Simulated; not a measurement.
Straining MnV

All numbers below come from DFT PBEsol, scalar-relativistic, plane waves, PAW. (420 eV cutoff, 18×18×18 k-mesh, Gaussian smearing of 0.10 eV, no spin polarisation)

Reference structure (relaxed):

```yaml
crystal:
  lattice:
    - [2.83699, 0.00000, 0.00000]
    - [0.00000, 2.83699, 0.00000]
    - [0.00000, 0.00000, 2.83699]
  atoms:
    - { symbol: Mn, position: [0.00000, 0.00000, 0.00000] }
    - { symbol: V, position: [0.50000, 0.50000, 0.50000] }
```

Deformation: c alone is stretched, the rest of the cell is held and the atoms relax, all within the symmetry that the strain leaves. Energies are extrapolated to zero smearing. On this cell's mesh the reference holds a stress of up to 0.11 GPa.

| strain (%) | ΔE (meV/atom) | a (Å) | b (Å) | c (Å) |
| --- | --- | --- | --- | --- |
| -3.0 | 18.5 | 2.837 | 2.837 | 2.752 |
| -2.0 | 8.0 | 2.837 | 2.837 | 2.780 |
| -1.0 | 1.9 | 2.837 | 2.837 | 2.809 |
| +0.0 | 0.0 | 2.837 | 2.837 | 2.837 |
| +1.0 | 2.0 | 2.837 | 2.837 | 2.865 |
| +2.0 | 7.7 | 2.837 | 2.837 | 2.894 |
| +3.0 | 16.6 | 2.837 | 2.837 | 2.922 |

Task: What stiffness (1/V) d²E/dε² at zero strain does a cubic fit over all points give?

Result: A cubic fit gives (1/V) d²E/dε² = 548 GPa at zero strain (the elastic constant along c at held a and b).

Run times: 7 of the runs behind this (PBEsol single point; inputs of 2 atoms) needed 5.5 to 14 s of wall time each (median 13 s), on one thread of Arm Neoverse V2. Launch command: `dft run input.yaml --threads 1 --pin off --max-ram 2560MiB --backend cpu --events-out ev --progress --plain --runs-dir out`. The hosts were shared, so the times are rough. The program was a development build.
